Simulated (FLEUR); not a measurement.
## CuI under changes of volume

One of the cells (28.515 Å³/atom); the others are scaled copies at fixed shape and fractional positions:

```
I Cu
1.0
     4.31000    0.00000    0.00000
    -2.15500    3.73257    0.00000
     0.00000    0.00000    7.09000
I Cu
2 2
Direct
  0.66667 0.33333 0.88500
  0.33333 0.66667 0.38500
  0.66667 0.33333 0.50000
  0.33333 0.66667 0.00000
```

Measurements of this composition are mostly on another form, of space group No. 216.

* Program: FLEUR MaX-R8.1 (later development tree)
* Functional: PBEsol
* Potentials or basis: all-electron
* Basis: FLAPW
* Kmax: 4.54 1/bohr
* k mesh: 7 × 7 × 4
* Occupations: fermi-dirac, width 0.05 eV
* Spin: no spin polarisation

```tsv
volume (Å³/atom)	energy over the lowest point (meV/atom)	gap on the mesh (eV)
26.804	0.00	1.15
27.374	4.74	1.10
27.945	12.41	1.04
28.515	22.63	0.99
29.085	?	?
29.655	49.45	0.90
```

Question: What does the run at 29.085 Å³/atom give?

Answer: Energy over the lowest point 35.10 meV/atom; gap on the mesh 0.94 eV.

Worked out: A Birch-Murnaghan fit of order 3 (a polynomial in V^(-2/3)) to the other rows has its minimum at 26.30 Å³/atom, just outside them, with B0 = V·E''(V) = 49 GPa and B' = 5.2 at fixed shape and positions, which overstates the stiffness. It gives 35.07 meV/atom at 29.085 Å³/atom, against the run's 35.10. A straight line through the other rows of the gap, of slope -2.5 eV per unit of ln V (its deformation potential), gives 0.94 eV, against the run's 0.94.

Energies are extrapolated to zero smearing.

Caveats: spin-orbit coupling is left out, which moves the levels of the heavy elements.

Timing: 6 timed runs behind this (PBEsol equation of state; inputs of 4 atoms) needed 8.9 to 13 min of wall time each (median 11 min), on 4 MPI ranks of AMD EPYC 7571. Launch command: `inpgen -f crystal.txt -profile fastHighL; mpirun -n 4 fleur_MPI -pe_per_kpt 1`. The hosts were shared with other jobs, which can slow a run.
